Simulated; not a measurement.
# CsMg3 (Pmm2): further runs

Runs on CsMg3. Level: PBE. Tasks: single point.

Everything below comes from runs of the program. Logs are shortened: lines on timing, memory, paths and dates and some standing lists are left out, and cuts for length are marked.

## 1. Starting point

It takes space group Pmm2 (No. 25, orthorhombic). Conventional cell: a = 3.753 Å, b = 4.901 Å, c = 8.435 Å, α = 90.00°, β = 90.00°, γ = 90.00°. Cs (site symmetry mm2) is surrounded by 2 Cs at 3.75 Å and 6 Mg at 4.05 to 4.09 Å. Around Mg (site symmetry mm2) lie 6 Mg at 3.15 to 3.17 Å. Mg (site symmetry mm2) has 4 Mg at 3.05 to 3.15 Å as nearest neighbours. Around Mg (site symmetry mm2) lie 6 Mg at 3.05 to 3.17 Å.

The cell comes from a database or a generator and needn't be the stable form of this composition.

## 2. Single point, PBE, 37.23 Å³/atom

Input file input.yaml:

```yaml
crystal:
  lattice:
    - [3.752604, 0.0, 0.0]
    - [0.0, 4.900757, 0.0]
    - [0.0, 0.0, 8.09713632]
  atoms:
    - { symbol: Cs, position: [0.5, 0.0, 0.137593] }
    - { symbol: Mg, position: [0.5, 0.5, 0.749038] }
    - { symbol: Mg, position: [0.0, 0.5, 0.44918] }
    - { symbol: Mg, position: [0.0, 0.0, 0.664189] }
hamiltonian:
  xc: pbe
  pseudopotentials: { kind: paw }
kpoints:
  mp_grid: { grid: [6, 5, 3] }
scf:
  occupations: { method: fermi_dirac, width: 0.05 }
output:
  forces: true
  stress: true
  eigenvalues: true
  write_density: true
  write_potential: true
  elf: true
  volumetric_format: npy
```

Potentials or basis: built-in PAW.

The run is started by

```bash
$ dft run input.yaml --threads 2 --pin off --max-ram 5632MiB --backend cpu --events-out ev --progress --plain --runs-dir out
```

The log of the run:

```text
Warning: RAYON_NUM_THREADS=2 ignored (pool sized by the plan → 2); use --threads N
Engine: dft, aarch64-unknown-linux-gnu
Pseudopotentials: kind: paw
Pseudopotential: Cs, paw, valence charge 9, recommended cutoff 420 eV (normal), Cs.paw
Pseudopotential: Mg, paw, valence charge 10, recommended cutoff 420 eV (normal), Mg.paw
Functional definition: PBE
  parameter kappa = 0.804
  parameter beta = 0.06672455060314922
  exchange = pbe_x(kappa = kappa, mu = beta*pi^2/3)
  correlation = pbe_c(beta = beta)
Crystal: 4 atoms, lattice volume = 148.911 Å³
Basis set: ecut = 420 eV, 2895 PW (Γ), exchange–correlation on 54×72×120 points (8 copies of the dense FFT grid, shifted against one another)
Bands: 24, of which v1, the nominal top of the filled ones, is band 20 counted from 1 (19 counted from 0)
Symmetry: 4 space group operations
Space group: Pmm2 (ITA 25), of the structure as read, at distance tolerance 5.3e-5 Å
k-points: 24 of 90 (time reversal used)
Non-local potential: Cs, projectors of the file, l = 0: 3, l = 1: 2, l = 2: 2, l = 3: 2
Non-local potential: Mg, projectors of the file, l = 0: 3, l = 1: 2, l = 2: 1
PAW form: soft (Blöchl's): semilocal exchange-correlation on the pseudo side does not see the compensation charge
PAW one-centre angular grid: Cs, 194 points (default); XC on 64 Gauss nodes
PAW one-centre angular grid: Mg, 110 points (default); XC on 64 Gauss nodes
Initial density: superposition of atomic densities (neutral atoms: chi_scale 0, normalization atom), corrected by the library's trained network
Initial wavefunctions: pseudopotential atomic-orbital guess
Functional: x = pbe(κ = 0.804, μ = 0.2195149727645171), c = pbe(β = 0.06672455060314922)
SCF iter   1: F=—  HF=-11441.183297 eV  |F-HF|=—  |Δ(HF+E_count)|=         —  Δρ=2.41e-3  dr2=8.97e-2  ethr=1.77e-3  ⟨swp⟩=7.1  Hψ=2847  notcnv=0
preconditioner: auto → Kerker (q_TF=auto, 2.182 Å⁻¹)  [metal: Δε(μ)=0.034 eV  Ē_g=7.351 eV  σ=0.050 eV  W_gap=0.17  n_scr=24 (ndim 8)  ℏωp=11.0 eV  f_vac=0.000  D(μ)=2.42/eV (n_scr^D=12)]
SCF iter   2: F=—  HF=-11441.175860 eV  |F-HF|=—  |Δ(HF+E_count)|=   7.44e-3  Δρ=1.68e-3  dr2=4.60e-2  ethr=2.30e-4  ⟨swp⟩=1.2  Hψ=774  notcnv=0
SCF iter   3: F=—  HF=-11441.168156 eV  |F-HF|=—  |Δ(HF+E_count)|=   7.70e-3  Δρ=7.16e-4  dr2=4.65e-3  ethr=1.18e-4  ⟨swp⟩=2.0  Hψ=728  notcnv=0
SCF iter   4: F=—  HF=-11441.167110 eV  |F-HF|=—  |Δ(HF+E_count)|=   1.05e-3  Δρ=3.39e-4  dr2=6.26e-4  ethr=1.19e-5  ⟨swp⟩=2.0  Hψ=644  notcnv=0
SCF iter   5: F=—  HF=-11441.166991 eV  |F-HF|=—  |Δ(HF+E_count)|=   1.19e-4  Δρ=1.42e-4  dr2=5.57e-5  ethr=1.61e-6  ⟨swp⟩=2.0  Hψ=743  notcnv=0
SCF iter   6: F=—  HF=-11441.166918 eV  |F-HF|=—  |Δ(HF+E_count)|=   7.28e-5  Δρ=2.72e-5  dr2=3.09e-6  ethr=1.43e-7  ⟨swp⟩=2.4  Hψ=1033  notcnv=0
SCF iter   7: F=—  HF=-11441.166919 eV  |F-HF|=—  |Δ(HF+E_count)|=   5.06e-7  Δρ=1.06e-5  dr2=3.20e-7  ethr=7.93e-9  ⟨swp⟩=2.9  Hψ=1038  notcnv=0
SCF iter   8: F=-11441.166919 eV  HF=-11441.166919 eV  |F-HF|=2.19e-8  |Δ(HF+E_count)|=   3.00e-9  Δρ=4.35e-6  dr2=2.96e-8  ethr=2.56e-10  ⟨swp⟩=10.7  Hψ=4339  notcnv=0
SCF 1 converged in 8 iterations: F = -11441.166919 eV  dr2 = 2.96e-8
SCF converged after 8 iterations
Free energy (F): -11441.166919 eV
Harris-Foulkes:  -11441.166919 eV  (|F-HF|=2.19e-8)
Internal energy: -11441.147797 eV  (E = F + TS)
E sigma→0 (E₀):  -11441.157358 eV
Entropy (-TS):   -0.019121 eV (-4.780 meV/atom)
Fermi energy:    4.440274 eV
--- Per-component energies (eV) ---
  E_band       = -1176.947456
  E_kinetic    = 364.960983
  E_local      = -6075.680795  (includes V_loc(G=0)·N_el)
  E_nonlocal   = 318.718530
  E_hartree    = 2278.271423
  E_xc         = -257.532070
  E_vxc        = -233.816441  (∫ρ·V_xc dr)
  E_paw        = -5945.312709  (= ΣΔE_a)
  E_vpaw       = -107.665145  (= ΣTr[D̂ρ^β])
  E_aug_tail   = -0.000009  (compensation charges beyond the density's cutoff)
  E_ewald      = -2124.573150
  E_smearing   = -0.019121  (= −TS)
  E_closure    = -0.000000  (closes the sum)
  Σ components = -11441.166919   (vs F -11441.166919, Δ=0.00e0)
--- Forces (eV/Å), atoms counted from 1 ---
  atom   1  Cs     0.00000000     0.00000000     0.00167652
  atom   2  Mg     0.00000000     0.00000000    -0.04728222
  atom   3  Mg     0.00000000     0.00000000    -0.03858861
  atom   4  Mg     0.00000000     0.00000000     0.08420529
  max |Σ_I F_I| component: 1.10e-5 eV/Å
--- Stress (GPa, compression-positive) ---
        0.445142       0.000000       0.000000
        0.000000       0.843961       0.000000
        0.000000       0.000000       0.328932
  P = ⅓ Tr σ = 0.5393 GPa (5.393 kbar)
--- Band table (eV; the first three rows and the last of 24) ---
  k-point 0: bands = ["-71.7550", "-71.7456", "-71.6347", "-38.5414", "-38.5099", "-38.5047", "-38.5006", "-38.4982", "-38.4886", "-38.4057", "-38.3821", "-38.3804", "-18.7584", "-5.6115", "-5.5222", "-4.8599", "-1.0412", "2.3549", "3.3470", "4.6566", "5.3804", "6.4558", "6.5192", "7.5321"]
  k-point 1: bands = ["-71.7550", "-71.7456", "-71.6347", "-38.5414", "-38.5099", "-38.5047", "-38.5006", "-38.4982", "-38.4886", "-38.4057", "-38.3821", "-38.3804", "-18.7584", "-5.6189", "-5.5221", "-4.8599", "-0.9029", "1.6384", "4.3600", "4.5375", "5.6586", "6.0535", "6.3593", "7.1313"]
  k-point 2: bands = ["-71.7550", "-71.7456", "-71.6347", "-38.5415", "-38.5100", "-38.5042", "-38.5008", "-38.4982", "-38.4886", "-38.4055", "-38.3822", "-38.3808", "-18.7549", "-5.6159", "-5.5953", "-4.8554", "-0.7854", "2.4164", "2.9923", "3.7583", "5.4745", "6.3231", "7.1179", "8.2039"]
  k-point 23: bands = ["-71.7548", "-71.7456", "-71.6347", "-38.5404", "-38.5145", "-38.5027", "-38.5020", "-38.4971", "-38.4910", "-38.4051", "-38.3839", "-38.3808", "-18.5659", "-6.4183", "-5.4782", "-5.3136", "2.1834", "2.7977", "3.5077", "4.1021", "4.1237", "5.3182", "5.5458", "6.8784"]
```

rho_z.tsv:

```text
# z_ang	rho[e/angstrom^3]
# format = dft-planar-average/11
# lattice	3.752604000	0.000000000	0.000000000
# lattice	0.000000000	4.900757000	0.000000000
# lattice	0.000000000	0.000000000	8.097136320
# sites	4
# site	55	1.876302000	0.000000000	1.114109278
# site	12	1.876302000	2.450378500	6.065062795
# site	12	0.000000000	2.450378500	3.637071692
# site	12	0.000000000	0.000000000	5.378028875
0.000000	7.516323e-2
0.134952	1.038406e-1
0.269905	1.401845e-1
0.404857	1.785980e-1
0.539809	2.112904e-1
0.674761	2.326851e-1
0.809714	2.426443e-1
0.944666	2.453806e-1
1.079618	2.457693e-1
1.214570	2.463670e-1
1.349523	2.464492e-1
1.484475	2.421956e-1
1.619427	2.286221e-1
1.754380	2.031843e-1
1.889332	1.687431e-1
2.024284	1.324109e-1
2.159236	1.012493e-1
2.294189	7.879466e-2
2.429141	6.488594e-2
2.564093	5.762766e-2
2.699045	5.534392e-2
2.833998	5.774728e-2
2.968950	7.014251e-2
3.103902	1.180453e-1
3.238855	2.440242e-1
3.373807	4.534232e-1
3.508759	6.638876e-1
3.643711	7.489360e-1
3.778664	6.516232e-1
3.913616	4.407201e-1
4.048568	2.428711e-1
4.183520	1.313430e-1
4.318473	9.383029e-2
4.453425	8.797043e-2
4.588377	9.159412e-2
4.723330	1.069027e-1
4.858282	1.614089e-1
4.993234	2.971101e-1
5.128186	5.123616e-1
5.263139	7.181192e-1
5.398091	7.961446e-1
5.533043	7.274819e-1
5.667995	6.337753e-1
5.802948	6.456209e-1
5.937900	7.449214e-1
6.072852	7.870752e-1
6.207805	6.733962e-1
6.342757	4.518481e-1
6.477709	2.447781e-1
6.612661	1.241928e-1
6.747614	7.713812e-2
6.882566	6.086516e-2
7.017518	5.216627e-2
7.152470	4.597917e-2
7.287423	4.134986e-2
7.422375	3.822609e-2
7.557327	3.703403e-2
7.692280	3.861581e-2
7.827232	4.423888e-2
7.962184	5.572465e-2
```

v_z.tsv:

```text
# z_ang	v_es[eV]	v_tot[eV]
# format = dft-planar-average/11
# xc	pbe
# density_cutoff_ev	1680
# datasets	Cs=:simpson_from_first_knot:soft	Mg=:simpson_from_first_knot:soft
# lattice	3.752604000	0.000000000	0.000000000
# lattice	0.000000000	4.900757000	0.000000000
# lattice	0.000000000	0.000000000	8.097136320
# sites	4
# site	55	1.876302000	0.000000000	1.114109278
# site	12	1.876302000	2.450378500	6.065062795
# site	12	0.000000000	2.450378500	3.637071692
# site	12	0.000000000	0.000000000	5.378028875
0.000000	4.461762e0	-1.595281e0
0.134952	3.472497e0	-2.969415e0
0.269905	2.315975e0	-4.558973e0
0.404857	1.216429e0	-6.125564e0
0.539809	3.189957e-1	-7.504645e0
0.674761	-3.447799e-1	-8.621062e0
[... 52 lines left out ...]
7.827232	5.618536e0	4.221291e-2
7.962184	5.153414e0	-6.071798e-1
```

Run time: 6.1 s. Hardware: 2 threads of Arm Neoverse V1, shared host; peak memory 0.39 GiB.

What came out:

```yaml
Free_energy: -11441.1669 eV
Pressure: 0.5 GPa
Largest_force: 0.084 eV/Å
Band_gap_on_the_k_mesh: none (metal or under the smearing width)
```

## 3. Single point, PBE, 38.00 Å³/atom

input.yaml, as its differences from that of step 2:

```diff
@@ -4,3 +4,3 @@
     - [0.0, 4.900757, 0.0]
-    - [0.0, 0.0, 8.09713632]
+    - [0.0, 0.0, 8.26582666]
   atoms:
```

Potentials or basis: built-in PAW.

The run is started by

```bash
$ dft run input.yaml --threads 2 --pin off --max-ram 5632MiB --backend cpu --events-out ev --progress --plain --runs-dir out
```

It took 6.1 s on 2 threads of Arm Neoverse V1, shared host; peak memory 0.39 GiB.

Results (log left out):

```yaml
Free_energy: -11441.1687 eV
Pressure: 0.2 GPa
Largest_force: 0.081 eV/Å
Band_gap_on_the_k_mesh: none (metal or under the smearing width)
```
